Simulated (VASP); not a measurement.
## TiB: single point with PBEsol

Crystal: TiB.

```xyz
2
Lattice="0.0000 2.2180 1.8853 2.2180 0.0000 1.8853 2.2180 2.2180 0.0000" Properties=species:S:1:pos:R:3 pbc="T T T"
Ti    3.3269    3.3269    2.8279
B     0.0000    0.0000    0.0000
```

| Quantity | Value |
| --- | --- |
| Program | VASP 6.6.1 |
| Task | single point |
| Functional | PBEsol |
| Potentials or basis | VASP PAW PBE potentials, release 64 (Ti_sv, B) |
| Cutoff | 520 eV |
| k mesh | 22 × 22 × 22 |
| Occupations | gaussian, width 0.15 eV |
| Spin | no spin polarisation |
| Dipole correction | no |
| Further INCAR settings | ALGO = Fast; EDIFF = 1e-07; NBANDS = 14 |

* Pressure: 108.6 GPa
* Band gap on the k mesh: none (metal or under the smearing width)

Stress tensor (GPa, compression positive):
```
123.50   0.00   0.00
  0.00 123.50   0.00
  0.00   0.00  78.79
```

Levels at points of the mesh, in eV from the Fermi level:
| k point | band 4 | band 5 | band 6 | band 7 | band 8 | band 9 | band 10 | band 11 | band 12 | band 13 |
| --- | --- | --- | --- | --- | --- | --- | --- | --- | --- | --- |
| (0.00, 0.00, 0.00) | -30.98 | -9.25 | -2.04 | -2.04 | -1.57 | 2.10 | 3.62 | 11.54 | 11.54 | 12.42 |
| (0.50, 0.00, 0.00) | -31.06 | -5.85 | -2.74 | -2.08 | -0.49 | 3.44 | 4.35 | 5.99 | 9.33 | 9.60 |
| (0.50, 0.50, 0.00) | -31.51 | -4.82 | -4.79 | 1.19 | 1.19 | 2.72 | 4.50 | 5.68 | 5.68 | 8.28 |
| (0.50, 0.00, 0.50) | -31.22 | -4.91 | -4.25 | 0.18 | 1.21 | 2.43 | 3.88 | 5.38 | 7.05 | 7.06 |

It took 2.4 min on 1 thread of Intel(R) Xeon(R) 6975P-C (Granite Rapids), with other jobs on the host, peak memory 0.34 GiB.

Caveat: the pressure on the cell as given is tens of GPa; the PAW data sets were made with another functional, which shifts forces and pressure a little.
